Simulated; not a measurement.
ThH2:

```xyz
3
Lattice="-2.0500 2.0500 2.5150 2.0500 -2.0500 2.5150 2.0500 2.0500 -2.5150" Properties=species:S:1:pos:R:3 pbc="T T T"
Th    0.0000    0.0000    0.0000
H     2.0500    0.0000    1.2575
H     0.0000    2.0500    1.2575
```

Program: an electronic-structure code. Alike in all runs: task band structure; potentials or basis built-in PAW; no spin polarisation; cell as given; k mesh 9 × 9 × 9; cutoff (eV) 420; smearing fermi-dirac 0.05 eV.

Q: Order these runs on this cell by their pressure, lowest first.
A. level revPBE
B. level PBEsol
C. level BLYP

A: B (-6.0 GPa), A (-2.3 GPa), C (0.5 GPa).

Caveats: the PAW data sets come from PBE, with cores solved anew for the run's functional, which leaves a small shift of forces and pressure.

Runs at the PBE level aren't shown here.

Run times: 3 timed runs behind this (inputs of 3 atoms) took 2.5 to 3.2 s of wall time each, on 2 threads of Arm Neoverse V1. The hosts were shared, and the program was a development build.
